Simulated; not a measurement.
Space group Fm-3m (No. 225). a = 8.050 Å, b = 8.050 Å, c = 8.050 Å, α = 90.00°, β = 90.00°, γ = 90.00°
| atom | site | symmetry | x | y | z |
| --- | --- | --- | --- | --- | --- |
| Sb | 4a | m-3m | 0.0000 | 0.0000 | 0.0000 |
| Pt | 4b | m-3m | 0.5000 | 0.0000 | 0.0000 |
| Pt | 24d | m.mm | 0.7500 | 0.0000 | 0.7500 |

Equation of state of this SbPt7 structure (not necessarily the ground state), with shape and atoms relaxed at each volume where symmetry leaves them free. It has no gap at any of these volumes. Method: DFT PBE, scalar-relativistic, plane waves, PAW.

Settings: cutoff 420 eV, Γ-centred mesh 8×8×8 on the computed 8-atom cell, Gaussian smearing of 0.10 eV; no spin polarisation.

```csv
V (Å³/atom),E − E(largest V) (meV/atom),P (GPa)
14.348,117.56,39.15
14.837,18.24,26.39
15.326,-45.58,15.84
15.815,-80.12,7.13
16.305,-90.46,-0.04
16.794,-80.92,-5.94
17.283,-55.00,-10.80
17.935,0.00,-15.91
```

Q: Fit a third-order Birch–Murnaghan equation to E(V).

A: V0 = 16.30 Å³/atom, B0 = 217 GPa, B0' = 5.5.

Spin-orbit coupling is left out, which matters for the bands of heavy elements.

Wall times with 8 atoms in the input, where recorded: PBE single point (7 runs), 7.7 to 11 s each; PBE cell relaxation, 62 s. They ran on 2 threads of Intel Xeon Platinum 8259CL (Skylake/Cascade Lake). Each time covers all that its run computed. The hosts were shared, and the program was a development build.
